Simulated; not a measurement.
**Coordination and O-17 quadrupole coupling in NaVCdO₄**

Cell: a computed structure from the Materials Project (it need not be an observed phase), taken as it stands.

```
Na V Cd O
1.0
     2.91251   -4.57241    0.00000
     2.91251    4.57241    0.00000
     0.00000    0.00000    7.03359
Na V Cd O
2 2 2 8
Direct
  0.31818 0.68182 0.25000
  0.68182 0.31818 0.75000
  0.35050 0.64950 0.75000
  0.64950 0.35050 0.25000
  0.00000 0.00000 0.50000
  0.00000 0.00000 0.00000
  0.77853 0.70610 0.25000
  0.22147 0.29390 0.75000
  0.70610 0.77853 0.75000
  0.29390 0.22147 0.25000
  0.24257 0.75743 0.55482
  0.75743 0.24257 0.05482
  0.24257 0.75743 0.94518
  0.75743 0.24257 0.44518
```

Atoms are numbered from 1 in the order listed; like atoms form one site, named after its first atom.

Level of theory: DFT, PBE, plane waves and PAW, scalar-relativistic, 420 eV cutoff, Γ-centred 4×4×3 k-points, Fermi–Dirac smearing 0.02 eV.

Q(O-17) = -25.58 mb.

**Question.** Order the O environments from the weakest to the strongest quadrupole coupling.
A. O7: 1 V at 1.75 Å; also 2 Cd at 2.34 Å, 2 Na at 2.44–2.98 Å
B. O11: 1 V at 1.69 Å; also 1 Cd at 2.25 Å, 1 Na at 2.25 Å

**Answer.** A (1.43 MHz, η = 0.82), B (1.70 MHz, η = 0.01).

Like point charges on the first shell alone (each adding as 1/d³) would give the same order.

Run time: the run behind this (14 atoms in its input) took 17 s on one thread of Arm Neoverse V2. Launch command: `dft run input.yaml --threads 1 --pin off --max-ram 2560MiB --backend cpu --events-out ev --progress --plain --runs-dir out`. The host was shared, so the time is rough. The program was a development build.
